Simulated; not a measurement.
SrFeO3:

```
Sr Fe O
1.0
     3.82881    0.00000    0.00000
     0.00000    3.82881    0.00000
     0.00000    0.00000    3.82881
Sr Fe O
1 1 3
Direct
  0.00000 0.00000 0.00000
  0.50000 0.50000 0.50000
  0.50000 0.50000 0.00000
  0.50000 0.00000 0.50000
  0.00000 0.50000 0.50000
```

The cell is a database's computed one.

A run of the program on this cell left the log below. Logs are shortened: lines on timing, memory, paths and dates and some standing lists are left out, and cuts for length are marked.

```text
Warning: RAYON_NUM_THREADS=2 ignored (pool sized by the plan → 2); use --threads N
Engine: dft, x86_64-unknown-linux-gnu
Pseudopotentials: kind: paw
Pseudopotential: Sr, paw, valence charge 10, recommended cutoff 500 eV (meta_gga), Sr.paw
Pseudopotential: Fe, paw, valence charge 16, recommended cutoff 500 eV (meta_gga), Fe.paw
Pseudopotential: O, paw, valence charge 6, recommended cutoff 500 eV (meta_gga), O.paw
Functional definition: r2SCAN
  parameter k0 = 0.174
  parameter k1 = 0.065
  parameter a1 = 4.9479
  exchange = r2scan_x(k0 = k0, k1 = k1, a1 = a1)
  correlation = r2scan_c
Crystal: 5 atoms, lattice volume = 56.130 Å³
Basis set: ecut = 500 eV, 1365 PW (Γ), exchange–correlation on 120×120×120 points (64 copies of the dense FFT grid, shifted against one another)
Bands: 29, of which v1, the nominal top of the filled ones, is band 22 counted from 1 (21 counted from 0)
Symmetry: 48 space group operations
Space group: Pm-3m (ITA 221), of the structure as read, at distance tolerance 3.8e-5 Å
Magnetic group: BNS 221.92 (UNI 1594), of the structure as read, at distance tolerance 3.8e-5 Å
k-points: 20 of 343
Non-local potential: Sr, projectors of the file, l = 0: 3, l = 1: 2, l = 2: 2
Non-local potential: Fe, projectors of the file, l = 0: 3, l = 1: 2, l = 2: 3, l = 3: 1
Non-local potential: O, projectors of the file, l = 0: 2, l = 1: 2, l = 2: 1
PAW form: soft (Blöchl's): semilocal exchange-correlation on the pseudo side does not see the compensation charge
PAW frozen core: Sr, regenerated for the run's functional (the file was generated under x = pbe(κ = 0.804, μ = 0.2195149727645171), c = pbe(β = 0.06672455060314922))
PAW frozen core: Fe, regenerated for the run's functional (the file was generated under x = pbe(κ = 0.804, μ = 0.2195149727645171), c = pbe(β = 0.06672455060314922))
[... 103 lines left out ...]
  E_vxc        = -663.508233  (∫ρ·V_xc dr)
  E_paw        = -4568.540587  (= ΣΔE_a)
  E_vpaw       = -462.358194  (= ΣTr[D̂ρ^β])
  E_aug_tail   = 0.003951  (compensation charges beyond the density's cutoff)
  E_vtau       = 41.309749  (kinetic-family band-sum trace: ∫τ·v_τ [+ j·A + Jᵃ·Aᵃ] dr)
  E_ewald      = -3694.545818
  E_core_change = -0.531334  (= ΣΔE_core)
  E_smearing   = -0.004611  (= −TS)
  E_closure    = 0.000000  (closes the sum)
  Σ components = -9750.389127   (vs F -9750.389127, Δ=0.00e0)
--- Forces (eV/Å), atoms counted from 1 ---
  atom   1  Sr    -0.00000000     0.00000000    -0.00000000
  atom   2  Fe    -0.00000000     0.00000000    -0.00000000
  atom   3  O     -0.00000000    -0.00000000     0.00000000
  atom   4  O     -0.00000000    -0.00000000     0.00000000
  atom   5  O     -0.00000000     0.00000000    -0.00000000
  max |Σ_I F_I| component: 9.68e-29 eV/Å
--- Stress (GPa, compression-positive) ---
       -0.000121      -0.000000       0.000000
       -0.000000      -0.000121       0.000000
        0.000000       0.000000      -0.000121
  P = ⅓ Tr σ = -0.0001 GPa (-0.001 kbar)
--- Band table (eV; the first three rows and the last of 40) ---
  k-point 0 ↑: bands = ["-84.0092", "-48.6096", "-48.6096", "-48.6096", "-23.2048", "-9.0862", "-7.6184", "-7.6184", "-4.6068", "-4.6068", "-4.6068", "5.8847", "5.8847", "5.8847", "6.0607", "6.0607", "6.0607", "7.6189", "7.6189", "8.6335", "8.6335", "8.6335", "9.4930", "9.4930", "9.4930", "16.4545", "16.4545", "17.7260", "19.1875"]
  k-point 1 ↑: bands = ["-84.0092", "-48.6100", "-48.6096", "-48.6096", "-23.1985", "-9.0687", "-7.6793", "-7.6108", "-4.5929", "-4.5929", "-4.4992", "5.3510", "5.6636", "5.6636", "5.8879", "6.1727", "6.1727", "7.6194", "7.8087", "8.4693", "8.6857", "8.6857", "9.4687", "9.4687", "9.7399", "16.8117", "16.8149", "18.2081", "19.2254"]
  k-point 2 ↑: bands = ["-84.0092", "-48.6107", "-48.6095", "-48.6095", "-23.1845", "-9.0535", "-7.7640", "-7.5936", "-4.5615", "-4.5615", "-4.2823", "4.3302", "5.3943", "5.3943", "5.8952", "6.1853", "6.1853", "7.6213", "7.6306", "8.1335", "8.8201", "8.8201", "9.4200", "9.4200", "10.3550", "17.6318", "17.7234", "19.3150", "19.4648"]
  k-point 19 ↓: bands = ["-78.7415", "-43.4062", "-43.4062", "-43.4062", "-23.1178", "-7.6068", "-7.4589", "-7.4589", "-4.8557", "-4.8557", "-4.7625", "3.8690", "5.4669", "5.4669", "6.3682", "6.4858", "6.4858", "10.2324", "10.2324", "10.3290", "12.6975", "12.7118", "12.7118", "15.6303", "15.6303", "18.4891", "18.5472", "18.5472", "20.9688"]
--- Relaxed structure (3 steps of the walk, 3 accepted, 1 SCFs on fresh bases) ---
  F+E_penalty+E_count = -9750.38912720 eV   max|allowed force component| = 5.627e-29 eV/Å   (the final SCF, on the basis selected at the relaxed cell)
  cell:  # Å, volume = 56.0596 Å³
    - [3.8272199656710897, -2.4074124304840445e-35, 2.6080301330243816e-34]
    - [-2.4074124304840445e-35, 3.8272199656710897, 0.0]
    - [2.6080301330243816e-34, 0.0, 3.8272199656710897]
  atoms:
    - { symbol: Sr, position: [-5.2920797529709754e-36, -2.2006668280869184e-36, 6.811587801914382e-37] }
    - { symbol: Fe, position: [0.49999999999999994, 0.49999999999999994, 0.49999999999999994] }
    - { symbol: O, position: [0.49999999999999994, 0.49999999999999994, 1.571904877364815e-37] }
    - { symbol: O, position: [0.49999999999999994, -6.2876195124054354e-37, 0.49999999999999994] }
    - { symbol: O, position: [1.3570778774446596e-35, 0.49999999999999994, 0.49999999999999994] }
```

Question: What input gives this log?

Answer: Relaxation of cell and atoms with r2SCAN, collinear spin, ferromagnetic start. The files as run (others can give the same):

input.yaml
```yaml
crystal:
  lattice:
    - [3.8288137933, 0.0, 0.0]
    - [0.0, 3.8288137933, 0.0]
    - [0.0, 0.0, 3.8288137933]
  atoms:
    - { symbol: Sr, position: [0.0, 0.0, 0.0] }
    - { symbol: Fe, position: [0.5, 0.5, 0.5], spin: 3.0 }
    - { symbol: O, position: [0.5, 0.5, 0.0] }
    - { symbol: O, position: [0.5, 0.0, 0.5] }
    - { symbol: O, position: [0.0, 0.5, 0.5] }
hamiltonian:
  xc: r2scan
  pseudopotentials: { kind: paw }
magnetization:
  spin_polarized: true
kpoints:
  mp_grid: { grid: [7, 7, 7] }
scf:
  occupations: { method: fermi_dirac, width: 0.05 }
output:
  forces: true
  stress: true
  eigenvalues: true
relax:
  f_tol: 0.01
  max_steps: 40
  cell: { stress_tol: 0.05 }
```

Potentials or basis: built-in PAW.
Run with:
```console
$ dft run input.yaml --threads 2 --pin off --max-ram 5632MiB --backend cpu --events-out ev --progress --plain --runs-dir out
```

Caveat: the magnetic or orbital state may not be the lowest; the plane-wave basis is chosen anew once the cell has moved, so the energies of steps on either side of that aren't comparable; a cell with one magnetic atom can't hold antiferromagnetic order, which such compounds often take; semilocal functionals often make such compounds metallic where correlation or magnetic order opens a gap, which also shifts bond lengths; the PAW data sets come from PBE, with cores solved anew for the run's functional, which leaves a small shift of forces and pressure.
